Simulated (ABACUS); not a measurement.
## As: equation of state with PBE

Crystal: As.

```
As
1.0
     1.88080    1.08588    3.51406
    -1.88080    1.08588    3.51406
     0.00000   -2.17176    3.51406
As
2
Direct
  0.22600 0.22600 0.22600
  0.77400 0.77400 0.77400
```

| Item | Value |
| --- | --- |
| Program | ABACUS 3.10.1 |
| Task | equation of state |
| Functional | PBE |
| Potentials or basis | PseudoDojo NC SR 0.4.1 PBE standard |
| Cutoff | 1361 eV |
| Density cutoff | 5442 eV |
| Basis | DZP LCAO (the cutoffs set its grid) |
| k mesh | 9 × 9 × 9 |
| Occupations | fermi-dirac, width 0.05 eV |
| Spin | no spin polarisation |

```json
{
 "Equilibrium volume": "22.92 Å³/atom (rough: see the caveat)",
 "Bulk modulus at fixed shape and positions": "69 GPa (rough)"
}
```

Energy against volume, from the lowest point:
```
volume (Å³/atom)  energy (meV/atom)
          20.239              83.38
          20.669              56.63
          21.100              35.69
          21.530              20.02
          21.961               9.16
          22.392               2.67
          22.822               0.00
```

All runs of the series together: 50 s on 4 threads of Intel(R) Xeon(R) CPU @ 2.80GHz (Skylake/Cascade Lake), with other jobs on the host.

Caveat: the atomic orbitals were generated for these runs and aren't a published set; the minimum lies near or beyond the end of the volumes run; the cell was scaled at fixed shape and fractional positions, which overstates the stiffness of a crystal with free parameters, most of all of layers and chains; the basis of atomic orbitals isn't converged, which shifts pressures, moduli and gaps.
